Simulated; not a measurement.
P2O3: a ladder of calculations

Cell of run 1: a computed structure from the Materials Project (it need not be an observed phase), taken as it stands.

```cif
data_structure
_symmetry_space_group_name_H-M 'P 1'
_symmetry_Int_Tables_number 1
_cell_length_a 6.6612
_cell_length_b 8.4871
_cell_length_c 7.1844
_cell_angle_alpha 90.000
_cell_angle_beta 108.352
_cell_angle_gamma 90.000
_cell_volume 385.50
loop_
_atom_site_label
_atom_site_type_symbol
_atom_site_fract_x
_atom_site_fract_y
_atom_site_fract_z
_atom_site_occupancy
P1 P 0.74853 0.92486 0.86531 1
P2 P 0.25147 0.42486 0.13468 1
P3 P 0.25147 0.07514 0.13468 1
P4 P 0.74853 0.57514 0.86531 1
P5 P 0.63852 0.25000 0.35924 1
P6 P 0.36148 0.75000 0.64076 1
P7 P 0.26036 0.25000 0.49570 1
P8 P 0.73964 0.75000 0.50430 1
O9 O 0.18123 0.25000 0.02984 1
O10 O 0.81877 0.75000 0.97016 1
O11 O 0.81126 0.90076 0.66024 1
O12 O 0.18874 0.40076 0.33976 1
O13 O 0.18874 0.09924 0.33976 1
O14 O 0.81126 0.59924 0.66024 1
O15 O 0.48654 0.90070 0.77763 1
O16 O 0.51346 0.40070 0.22237 1
O17 O 0.47880 0.75000 0.46740 1
O18 O 0.52120 0.25000 0.53260 1
O19 O 0.48654 0.59930 0.77763 1
O20 O 0.51346 0.09930 0.22237 1
```

Atom numbers follow the list; atoms alike are taken as one site, whose name carries the number of the first.

All runs are DFT with the program (plane waves and PAW, scalar-relativistic unless spin–orbit coupling is named, Γ-centred meshes, Fermi–Dirac smearing where given) in this cell.

Run 1: PBE, atoms as given; 420 eV, 4×3×4 k-points, smearing 0.02 eV.
Run 2: r2SCAN, atoms as given; 500 eV, 4×3×4 k-points, smearing 0.02 eV.
Run 3: PBE, gradients read without the response of the cores, atoms as given; 420 eV, 4×3×4 k-points, smearing 0.02 eV.

```
run   O9 V_zz (η)  O11 V_zz (η)  O15 V_zz (η)  O17 V_zz (η)
  1  11.64 (0.48)  11.54 (0.49)  11.49 (0.50)  11.51 (0.50)
  2             ?             ?             ?             ?
  3  11.97 (0.48)  11.87 (0.49)  11.81 (0.50)  11.83 (0.50)
```

V_zz in 10²¹ V/m²; 4 of the 7 sets of like atoms are followed.

**Question.** Estimate the row of run 2.

**Answer.** O9: 12.17 (0.48); O11: 12.04 (0.49); O15: 11.98 (0.50); O17: 11.98 (0.49). It lies nearest to run 3, from whose tensors on these sites it differs by 0.20 at most (largest principal value of the difference, on O9). Taken one at a time, the functional (r2SCAN with its higher cutoff) moves the tensors on these sites by up to 0.53 (largest principal value of the change, on O9), the response of the cores by 0.33 (O9).

In run 2 the atoms aren't at the calculated equilibrium (largest force 0.50 eV/Å).

Run times: 3 timed runs behind this (inputs of 20 atoms) took 23 to 47 s of wall time each, on one thread of AMD EPYC 9R45 (Zen 5). Launch command: `dft run input.yaml --threads 1 --pin off --max-ram 2560MiB --backend cpu --events-out ev --progress --plain --runs-dir out`. The hosts were shared, and the program was a development build.
